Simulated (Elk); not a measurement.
**Core-level binding energy of La in LaSb**

```
La Sb
1.0
     0.00000    3.24500    3.24500
     3.24500    0.00000    3.24500
     3.24500    3.24500    0.00000
La Sb
1 1
Direct
  0.00000 0.00000 0.00000
  0.50000 0.50000 0.50000
```

The cell is entry 1537613 of the Crystallography Open Database, unrelaxed.

Computed with Elk 11.2.3 (with local patches); functional PBE, scalar-relativistic. Settings: a Γ-centred 7×7×7 k mesh, Fermi–Dirac smearing of 0.082 eV, R·Kmax = 7, lmax = 8, sphere radii La 3.02, Sb 2.80 bohr, no spin polarisation. Methods: all-electron APW+lo with Dirac cores.

Spin–orbit coupling is left out of the bands (the Dirac cores keep it), which matters for the heavy atoms. Elk's basis wasn't converged run by run.

Part or all of an electron is taken from a core state of atom 1 (La) and put into the lowest empty bands, so the cell stays neutral. The hole repeats at 4.6 Å and is shared by both spins, which makes its energy higher than that of a spin-polarised hole, most of all for deep s shells.

| hole | ground-state level below the Fermi level (eV) | ΔE per electron (eV) | level below the new Fermi level (eV) | valence charge drawn into the sphere (e) |
| --- | --- | --- | --- | --- |
| 0.50 in 4d5/2 | 95.72 | 97.54 | 98.27 | ? |
| 1.00 in 4d5/2 | 95.72 | 98.10 | 98.75 | ? |

Give the missing entry: row "0.50 in 4d5/2", column "valence charge drawn into the sphere (e)".

0.496.

Fill in "valence charge drawn into the sphere (e)" for the row "1.00 in 4d5/2".

1.035.

Which two entries should agree by Slater's transition-state argument, and do they?

The level at half a hole and the energy of the whole hole: 98.27 against 98.10 eV, a difference of 0.17 eV. The whole hole costs 2.4 eV more than the depth of the ground-state level.

Replace the atom by Ce (the equivalent core). How alike is the screening?

The sphere gains 1.037 e over the ground state, against 1.035 e of valence charge with the whole hole.

The f density of states in the atom's sphere (states/eV, from each run's Fermi level), which dipole absorption from the hole's shell reaches:

```csv
E (eV),ground state,whole hole,Z+1
-1.0,0.102,0.287,0.213
-0.5,0.079,0.158,0.154
0.0,0.022,11.239,11.054
0.5,0.055,13.117,13.395
1.0,0.318,0.893,0.919
1.5,1.438,0.307,0.323
2.0,11.063,0.215,0.205
2.5,10.726,0.123,0.131
3.0,1.563,0.114,0.111
3.5,0.625,0.079,0.068
4.0,0.328,0.059,0.061
4.5,0.198,0.060,0.056
5.0,0.151,0.046,0.039
5.5,0.092,0.028,0.019
6.0,0.045,0.015,0.024
6.5,0.028,0.038,0.036
7.0,0.058,0.026,0.015
7.5,0.028,0.035,0.064
8.0,0.063,0.118,0.124
8.5,0.159,0.115,0.100
9.0,0.131,0.074,0.072
9.5,0.084,0.089,0.088
```

Timing: 4 timed runs behind this (inputs of 2 atoms) took 11 to 13 s of wall time each, on one thread of AMD EPYC 9R45 (Zen 5). Launch command: `OMP_NUM_THREADS=1 elk`. The hosts were shared, so the times are rough.
